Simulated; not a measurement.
**How far is PAW off for LaS?**

```
La S
1.0
     0.00000    2.92100    2.92100
     2.92100    0.00000    2.92100
     2.92100    2.92100    0.00000
La S
1 1
Direct
  0.00000 0.00000 0.00000
  0.50000 0.50000 0.50000
```

Atoms are numbered in the order listed.

The cell is COD entry 9008660, as deposited and not checked against the literature; nothing was relaxed. It is an old determination, and later ones may differ.

No spin–orbit coupling, which matters for the heavy atoms here.

Methods: DFT, r2SCAN, PAW with the program's default frozen-core files, scalar-relativistic; DFT, r2SCAN, all-electron LAPW, scalar-relativistic.

For PAW: a Γ-centred 9×9×9 k mesh, Fermi–Dirac smearing of 0.03 eV, cutoff 500 eV, no spin polarisation; the PAW files were made with PBE, and the program remakes their frozen cores for this functional. LAPW targets a basis error of 0.5 meV/atom. The runs share mesh, smearing and spin set-up. Plane-wave (PAW) pressures include the program's estimate of the Pulay term.

Stress and pressure are positive in compression.

Levels count from the Fermi level.

```
                      quantity     PAW    LAPW
                pressure (GPa)    2.09    2.12
highest filled level at L (eV)  -5.204  -5.206
  lowest empty level at L (eV)   1.275   1.288
highest filled level at X (eV)  -1.936  -1.938
  lowest empty level at X (eV)   1.911   1.933
highest filled level at K (eV)  -0.513  -0.514
  lowest empty level at K (eV)   1.639   1.656
```

PAW's pressure differs from the LAPW value by -0.03 GPa.

Timing: of two timed runs behind this (inputs of 2 atoms), the shorter took 10 s of wall time and the longer 14 s, on one thread of Arm Neoverse V1. Launch command: `dft run input.yaml --threads 1 --pin off --max-ram 2048MiB --backend cpu --events-out ev --progress --plain --runs-dir out`. The hosts were shared with other jobs. The program was a development build.
